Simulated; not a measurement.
## Frozen normal mode in GaAs

Method: DFT PBE, scalar-relativistic, plane waves, PAW. Settings: plane waves to 420 eV, k-mesh 10×10×10 (Γ-centred), Gaussian smearing 0.03 eV. No spin polarisation. Energies are free energies at this smearing, counted from the undisturbed cell; pressure is positive in compression.

Reference structure (relaxed at this level):

```
Ga As
1.0
     0.00000    2.87269    2.87269
     2.87269    0.00000    2.87269
     2.87269    2.87269    0.00000
Ga As
1 1
Direct
  0.00000 0.00000 0.00000
  0.75000 0.75000 0.75000
```

A zone-centre mode of this cell is frozen in: each atom moves by x times its row below, so x is the largest displacement.
```
atom ux uy uz
 Ga1  0.000  0.000   1.000
 As2  0.000  0.000  -0.931
```

```csv
x (Å),ΔE (meV/cell)
-0.1200,220.7
-0.0600,56.0
0.0000,0.0
0.0150,3.5
0.0300,14.1
0.0450,31.6
0.0750,87.2
0.0900,125.2
0.1050,169.7
```

Predict the pressure (GPa) at each point.

| x (Å) | pressure (GPa) |
| --- | --- |
| -0.1200 | 1.4 |
| -0.0600 | 0.4 |
| 0.0000 | 0.0 |
| 0.0150 | 0.0 |
| 0.0300 | 0.1 |
| 0.0450 | 0.2 |
| 0.0750 | 0.6 |
| 0.0900 | 0.8 |
| 0.1050 | 1.1 |

Cost: 9 of the runs behind this (PBE single point; inputs of 2 atoms) took 2.8 to 13 s of wall time each (median 11 s), on 1 to 2 threads of Intel Xeon Platinum 8375C (Ice Lake) or Intel Xeon at 2.5 GHz (Skylake/Cascade Lake). The hosts were shared with other jobs. The program was a development build.
